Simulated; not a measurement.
# MnGe (P2_13): which magnetic order lies lowest

An exercise on one series of results from a longer session: the logs are not shown, and one member is left open.

Program: an electronic-structure code. Level of theory: DFT r²SCAN, scalar-relativistic, plane waves, PAW. These are calculated values, not measurements.

### The starting structure

Symmetry: P2_13, No. 198, cubic system. The conventional cell has a = 4.801 Å, b = 4.801 Å, c = 4.801 Å, α = 90.00°, β = 90.00°, γ = 90.00°. Around Mn (site symmetry 3) lie 7 Ge at 2.46 to 2.68 Å. Ge (site symmetry 3) is surrounded by 7 Mn at 2.46 to 2.68 Å.

Structure file:

```
Mn Ge
1.0
     4.80141    0.00000    0.00000
     0.00000    4.80141    0.00000
     0.00000    0.00000    4.80141
Mn Ge
4 4
Cartesian
  3.0633 0.6626 1.7381
  0.6626 1.7381 3.0633
  1.7381 3.0633 0.6626
  4.1388 4.1388 4.1388
  1.6445 4.0452 3.1569
  4.0452 3.1569 1.6445
  3.1569 1.6445 4.0452
  0.7562 0.7562 0.7562
```

This cell comes from an earlier session at r²SCAN: 13.836 Å³/atom at -0.13 GPa, on a 8×8×8 mesh.

The first run:

input.yaml

```yaml
crystal:
  lattice:
    - [4.8014101093, 0.0, 0.0]
    - [0.0, 4.8014101093, 0.0]
    - [0.0, 0.0, 4.8014101093]
  atoms:
    - { symbol: Mn, position: [0.6380005208, 0.1380005208, 0.3619994792], spin: 3.5 }
    - { symbol: Mn, position: [0.1380005208, 0.3619994792, 0.6380005208], spin: 3.5 }
    - { symbol: Mn, position: [0.3619994792, 0.6380005208, 0.1380005208], spin: 3.5 }
    - { symbol: Mn, position: [0.8619994792, 0.8619994792, 0.8619994792], spin: -3.5 }
    - { symbol: Ge, position: [0.3424957879, 0.8424957879, 0.6575042121] }
    - { symbol: Ge, position: [0.8424957879, 0.6575042121, 0.3424957879] }
    - { symbol: Ge, position: [0.6575042121, 0.3424957879, 0.8424957879] }
    - { symbol: Ge, position: [0.1575042121, 0.1575042121, 0.1575042121] }
basis:
  ecutwfc: 500
  ecutrho_ratio: 4
kpoints:
  mp_grid: { grid: [8, 8, 8] }
hamiltonian:
  xc: r2scan
scf:
  occupations: { method: gaussian, width: 0.05 }
  lower_state_search: "off"
output:
  forces: true
  stress: true
  eigenvalues: true
  populations: true
magnetization:
  spin_polarized: true
```

Run with:

```console
$ dft run input.yaml --threads 4 --pin off --max-ram 10240MiB --backend cpu --events-out ev --progress --plain --runs-dir out
```

Among the steps run: Ferrimagnetic, in the cell as typed; Antiferromagnetic, in the cell as typed; Ferromagnetic, larger cell; Antiferromagnetic, propagation vector (1/2, 1/2, 1/2); No spin polarisation.

One of the session's tables, all rows but one given; the rest of the session is left out.

It belongs to the step «The orders side by side». 

| order | above the lowest (meV/atom) | largest moment (μB) | pressure (GPa) |
| --- | --- | --- | --- |
| ferromagnetic | 0.0 | 2.79 | -0.1 |
| ferrimagnetic, in the cell as typed | 18.9 | 3.03 | 4.6 |
| antiferromagnetic, in the cell as typed | ? | ? | ? |
| antiferromagnetic, propagation vector (1/2, 1/2, 1/2) | 43.6 | 3.04 | 4.6 |
| no spin polarisation | 384.5 | 0.00 | -17.9 |

Q: Estimate the row for antiferromagnetic, in the cell as typed from the others.

**Answer.** above the lowest (meV/atom): 39.8; largest moment (μB): 2.94; pressure (GPa): 4.1. In the column «above the lowest (meV/atom)» it lies between ferrimagnetic, in the cell as typed (18.9) and antiferromagnetic, propagation vector (1/2, 1/2, 1/2) (43.6).

The first row is the run of the earlier session that started with parallel moments (-4103.5108 eV/atom).

Limits of these values: Only these orders were tried, at zero temperature; the one found in experiment may not be among them. Warnings in the runs' records: stability check not made, stress scf threshold loose.

Wall-clock times, where recorded: r2SCAN single point (5 runs, 8 to 16 atoms), 23 s to 5.5 min each; r2SCAN relaxation (8 atoms), 3 min. They ran on 4 threads of Arm Neoverse V1. Each time covers all that its run computed. The hosts were shared with other jobs. The program was a development build.
